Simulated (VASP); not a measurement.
Input of a VASP 6.6.1 run:

INCAR

```
SYSTEM = CdBr2
  ALGO = Normal
  EDIFF = 1E-6
  ENCUT = 520
  GGA = PE
  ISIF = 2
  ISMEAR = 0
  LASPH = .TRUE.
  LCHARG = .FALSE.
  LREAL = .FALSE.
  LWAVE = .FALSE.
  NBANDS = 20
  NELM = 100
  PREC = Accurate
  SIGMA = 0.02
```

Contents of KPOINTS:

```
k-points
0
G
  6 6 6
  0 0 0
```

File POSCAR:

```
CdBr2
1.0
    2.0333777587      1.1739711963      7.1363049408
   -2.0333777587      1.1739711963      7.1363049408
    0.0000000000     -2.3479423927      7.1363049408
Cd Br
1 2
Direct
    0.0000000000      0.0000000000      0.0000000000
    0.7397102001      0.7397102001      0.7397102001
    0.2602897999      0.2602897999      0.2602897999
```

Potentials or basis: VASP PAW PBE potentials, release 64 (Cd, Br).

Launch:

```sh
$ cat potpaw_PBE.64/Cd/POTCAR potpaw_PBE.64/Br/POTCAR > POTCAR
$ mpirun -np 1 vasp_std > vasp.out
```

(1) Predict the band gap on the k mesh.

(2) Predict the largest force.

Results:

(1) 2.93 eV, indirect (least direct gap 2.96 eV).

(2) 0.031 eV/Å.

The PBE single point behind this (3 atoms in its input) took 2.4 min of wall time on one MPI rank of Intel Xeon Platinum 8259CL (Skylake/Cascade Lake). The host was shared, so the time is rough.
